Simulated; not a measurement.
Si3Bi4O12 — ²⁰⁹Bi nuclear quadrupole resonance

Cell: a Materials Project structure (computed, not necessarily an observed phase), atoms as given.

Space group I-43d (No. 220); a = 10.2679 Å.

```
site  Wyckoff  site symmetry       x       y       z
  Si      12a           -4..  0.0000  0.2500  0.3750
  Bi      16c            .3.  0.9183  0.4183  0.0817
   O      48e              1  0.1312  0.2882  0.0601
```

One atom of each set is listed; the run and its k-mesh use a cell of 38 atoms with edges of 8.89, 8.89, 8.89 Å.

All values are calculated (DFT, r2SCAN, plane waves and PAW, scalar-relativistic, 500 eV cutoff, Γ-centred 3×3×3 k-points, Fermi–Dirac smearing 0.02 eV), not measured.

²⁰⁹Bi: I = 9/2, Q = -516.0 mb (year-2017 value). Static lattice, zero field.

Problem. The simulated lines lie at 18.0, 36.0, 54.1, 72.1 MHz. What are |C_Q|, η and |V_zz| at Bi?

Solution. For I = 9/2 and η = 0 the lines are |C_Q|/24 times 1, 2, 3 and 4; η shifts the lowest up most. Here |C_Q| = 432 MHz, η = 0.00 and |V_zz| = 34.7 × 10²¹ V/m². The calculation gives V_zz negative; the lines don't show the sign. The site has 6 O at 2.19–2.57 Å.

An axis of threefold or higher order runs through Bi, so V_zz lies along it and η is zero.

Spin–orbit coupling is left out, which by the program's warning shifts gradients at and beside heavy atoms such as Bi by some per cent, and by up to a factor of two. Newer work puts Q(²⁰⁹Bi) near −420 mb, which would lower these couplings by about a fifth.

Cost: the run behind this (38 atoms in its input) took 1.9 min (wall time) on one thread of Intel Xeon Platinum 8259CL (Skylake/Cascade Lake). Command: `dft run input.yaml --threads 1 --pin off --max-ram 2560MiB --backend cpu --events-out ev --progress --plain --runs-dir out`. The host was shared, so the time is rough. The program was a development build.
